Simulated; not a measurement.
# Will it converge? MnO₂

System: MnO₂, an experimental structure (space group P4_2/mnm); the cell holds 6 atoms. Source: COD entry 1514110; the sample's temperature and pressure aren't taken into account, and it need not be the stable phase.

```
CELL_PARAMETERS angstrom
4.40000 0.00000 0.00000
0.00000 4.40000 0.00000
0.00000 0.00000 2.87000
ATOMIC_POSITIONS crystal
Mn 0.00000 0.00000 0.00000
Mn 0.50000 0.50000 0.50000
O 0.30300 0.30300 0.00000
O 0.19700 0.80300 0.50000
O 0.69700 0.69700 0.00000
O 0.80300 0.19700 0.50000
```

Atoms are numbered from 1 in the order listed.

Method: DFT, PBE, PAW, plane waves, scalar-relativistic.

| Item | Value |
| --- | --- |
| Plane-wave cutoff | 420 eV |
| k-point mesh | 5×5×7 (Γ-centred) |
| Occupations | Gaussian smearing, 0.05 eV |
| Spin | collinear, starting moments Mn1 4.50, Mn2 4.50 μB |

Site moments are integrals over atomic spheres and don't add up to the total.

The starting density is a sum of atomic densities. β is the mixing step of the charge; the magnetisation has a step of its own, which the program sets unless it is named.

A semilocal functional without U tends to delocalise d and f electrons, and can give a metal where the real compound is an insulator. Only one magnetic start was run, with no search, so the state need not be the lowest.

Default run: converged in 12 iterations, ferromagnetic, site moments Mn1 2.38, Mn2 2.38 μB, total 6.00 μB per cell, no gap on the k-mesh. The search for lower states is off, and runs that name a mixer don't switch to direct minimisation.

**Question.** Outcome with linear mixing, β 0.2, Kerker (limit 70 iterations)?

**Answer.** Not converged after 70 iterations. The residual is still falling at the end, but too slowly: by 7.6 decades in 70 iterations (from 2.9e+01 to 6.8e-07 eV); the run has run out of iterations.

**Question.** Outcome with negative smearing width?

**Answer.** Input refused. invalid value for `scf.occupations.width`: must be finite and ≥ 0; got -0.1 eV

**Question.** Outcome with 1 band beyond the filled ones (limit 70 iterations)?

**Answer.** Input refused. inconsistent input (scf.n_extra_bands): n_bands = 28 cannot host the net starting moment |Σ_I m_I| = 9.0000 μB: with N_el = 54 the majority spin channel must hold (N_el + |M|)/2 = 31.5000 electrons at no more than one per band — at least 32 bands (28 bands cap the reachable moment at 2·n_bands − N_el = 2.0000 μB) [...]

**Question.** What happens with Broyden, β 1.2, history 8 (limit 70 iterations)?

**Answer.** Input refused. invalid value for `scf.mixing.beta`: must be finite and in (0, 1]; got 1.2

**Question.** Change to Broyden, β 0.7, history 8, no preconditioner (limit 70 iterations). Does it converge, and to what?

**Answer.** Converged in 16 iterations: the same free energy.

**Question.** Rank these settings by the iterations they needed, fewest first.
A. linear mixing, β 0.4, Kerker
B. Broyden, β 0.7, history 8, no preconditioner
C. default SCF settings

**Answer.** C (12), B (16), A (39).

The run was started with:
```sh
dft run input.yaml --threads 2 --pin off --max-ram 5120MiB --backend cpu --events-out ev --progress --plain --runs-dir out
```

Machine: 2 threads of Arm Neoverse V1, with other jobs on the host.

**Question.** About how long does the default run take there, and how much memory does it need?

**Answer.** 3.8 s, 0.35 GiB (12 iterations, 24 k-points after symmetry).
